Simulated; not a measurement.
# KCuO2: reading a single point

```
Cu K O
1.0
     2.17769    5.82327    0.00000
     2.17769   -5.82327    0.00000
     0.00000    0.00000   -5.39271
Cu K O
2 2 4
Direct
  0.00590 0.99410 0.75000
  0.99410 0.00590 0.25000
  0.30050 0.69950 0.75000
  0.69950 0.30050 0.25000
  0.10490 0.89510 0.00000
  0.89510 0.10490 0.50000
  0.89510 0.10490 0.00000
  0.10490 0.89510 0.50000
```

Method: r2SCAN, with U_eff = 1.77 eV on Cu d (all-electron-ortho-atomic projectors), collinear spin; PAW, plane waves to 500 eV, 5×5×4 Γ-centred mesh, fermi-dirac occupations (width 0.1 eV), atoms fixed.

The state carries no moments; the state need not be the lowest.

- Contacts: Cu–O at 1.77 Å: least valence density 1.04 e/Å³ and ELF 0.32 there. K–O at 2.65 Å: least valence density 0.13 e/Å³ and ELF 0.04 there, a closed-shell (ionic or weak) contact. Both are smooth PAW fields, read partly inside the augmentation spheres.
- Band edges: Within 0.7 eV of the edges, the states project mainly on O p (76 %) and Cu d (21 %) below the gap and on O p (57 %) and Cu d (37 %) above it.
- Forces: The largest is on Cu1 (and as large on other atoms): 1.90 eV/Å, components (0.00, -1.90, 0.00). It makes 131° with the line to a nearest neighbour, O5 at 1.77 Å.
- Charges: Bader charges in e: K +0.86, Cu +1.21, O -1.04. In the mean Cu gives up most and O takes most.
- Electronic structure: The gap is 1.39 eV, indirect or between spins (the least direct gap found is 1.77 eV). A semilocal functional usually gives too small a gap.
- Stress: The pressure is 0.6 GPa (compression positive), so with the atoms held at these fractions the cell would first expand; the forces are large, so a full relaxation may end otherwise. The principal stresses 0.0, 0.7, 1.2 GPa differ, so its shape would change too.

Origin: a database entry at a rescaled volume. Caveats: the input typed no starting moments; atoms or cell far from equilibrium.

The run behind this (8 atoms in its input) took 1.8 min of wall time on one thread (processor not recorded). The program was a development build.
